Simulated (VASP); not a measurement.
# LiScS2 under changes of volume

One of the cells (18.197 Å³/atom); the others are scaled copies at fixed shape and fractional positions:

```
Sc S Li
1.0
     1.85766    1.07252    6.08895
    -1.85766    1.07252    6.08895
     0.00000   -2.14505    6.08895
Sc S Li
1 2 1
Direct
  0.50000 0.50000 0.50000
  0.24722 0.24722 0.24722
  0.75278 0.75278 0.75278
  0.00000 0.00000 0.00000
```

The cell comes from a database or a generator and needn't be the stable form of this composition.

| Quantity | Value |
| --- | --- |
| Program | VASP 6.6.1 |
| Functional | PBE |
| Potentials or basis | VASP PAW PBE potentials, release 64 (Sc_sv, S, Li_sv) |
| Cutoff | 520 eV |
| k mesh | 8 × 8 × 8 |
| Occupations | fermi-dirac, width 0.05 eV |
| Spin | no spin polarisation |

| volume (Å³/atom) | energy over the lowest point (meV/atom) | gap on the mesh (eV) | largest force (eV/Å) |
| --- | --- | --- | --- |
| 16.770 | 20.06 | 1.38 | 0.442 |
| 17.127 | 9.17 | 1.42 | 0.288 |
| 17.484 | ? | ? | ? |
| 18.197 | 0.00 | 1.51 | 0.113 |
| 18.554 | 3.58 | 1.53 | 0.229 |
| 18.911 | 9.97 | 1.55 | 0.336 |

Question: What does the run at 17.484 Å³/atom give?

Answer: Energy over the lowest point 2.45 meV/atom; gap on the mesh 1.46 eV; largest force 0.144 eV/Å.

Worked out: A Birch-Murnaghan fit of order 3 (a polynomial in V^(-2/3)) to the other rows has its minimum at 17.96 Å³/atom with B0 = V·E''(V) = 75 GPa and B' = 4.0 at fixed shape and positions, which overstates the stiffness. It gives 2.46 meV/atom at 17.484 Å³/atom, against the run's 2.45. A straight line through the other rows of the gap, of slope 1.42 eV per unit of ln V, gives 1.45 eV, against the run's 1.46.

Energies are extrapolated to zero smearing.

Caveats: the cutoff is under 1.25 times the usual one of these potentials, so pressure, stress and relaxed cells hold a basis-set (Pulay) error.

A mesh can miss the band edges.

Time and hardware: 6 timed runs behind this (PBE equation of state; inputs of 4 atoms) took 3 to 4.5 min of wall time each (median 3.1 min), on one MPI rank of Intel Xeon Platinum 8488C (Sapphire Rapids). Launch command: `mpirun -np 1 vasp_std > vasp.out`. The hosts were shared with other jobs.
